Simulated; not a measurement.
Input of a run:

The input input.yaml:

```yaml
crystal:
  lattice:
    - [3.6613, 0.0, 0.0]
    - [-1.83065, 3.1707788109, 0.0]
    - [0.0, 0.0, 5.3562]
  atoms:
    - { symbol: Se, position: [0.6666666667, 0.3333333333, 0.75] }
    - { symbol: Se, position: [0.3333333333, 0.6666666667, 0.25] }
    - { symbol: Ni, position: [0.0, 0.0, 0.5], spin: 1.0 }
    - { symbol: Ni, position: [0.0, 0.0, 0.0], spin: 1.0 }
hamiltonian:
  xc: blyp
  pseudopotentials: { kind: paw }
  dispersion: d3bj
magnetization:
  spin_polarized: true
kpoints:
  mp_grid: { grid: [8, 8, 5] }
scf:
  occupations: { method: fermi_dirac, width: 0.05 }
output:
  forces: true
  stress: true
  write_density: true
  write_potential: true
  elf: true
  volumetric_format: npy
relax:
  f_tol: 0.01
  max_steps: 40
  cell: { stress_tol: 0.05 }
```

Potentials or basis: built-in PAW.

The run is started by

```console
$ dft run input.yaml --threads 2 --pin off --max-ram 5632MiB --backend cpu --events-out ev --progress --plain --runs-dir out
```

Estimate the band gap on the k mesh.

none (metal or under the smearing width).

Predict the relaxed cell.

a = 3.656 Å, b = 3.656 Å, c = 5.308 Å, α = 90.00°, β = 90.00°, γ = 120.00°.

Final structure:
```cif
data_structure
_symmetry_space_group_name_H-M 'P 1'
_symmetry_Int_Tables_number 1
_cell_length_a 3.6561
_cell_length_b 3.6561
_cell_length_c 5.3076
_cell_angle_alpha 90.000
_cell_angle_beta 90.000
_cell_angle_gamma 120.000
_cell_volume 61.44
loop_
_atom_site_label
_atom_site_type_symbol
_atom_site_fract_x
_atom_site_fract_y
_atom_site_fract_z
_atom_site_occupancy
Se1 Se 0.66667 0.33333 0.75000 1
Se2 Se 0.33333 0.66667 0.25000 1
Ni1 Ni 0.00000 0.00000 0.50000 1
Ni2 Ni 0.00000 0.00000 0.00000 1
```

Caveat: the starting moments weren't kept. With open d or f shells a metallic result of BLYP can be an artefact of self-interaction; +U or a hybrid may open a gap.

Timing: the BLYP+D3(BJ) cell relaxation behind this (4 atoms in its input) took 17 s (wall time) on 2 threads of Intel Xeon 6975P-C (Granite Rapids), with a peak memory of 0.51 GiB. The host was shared, and the program was a development build.
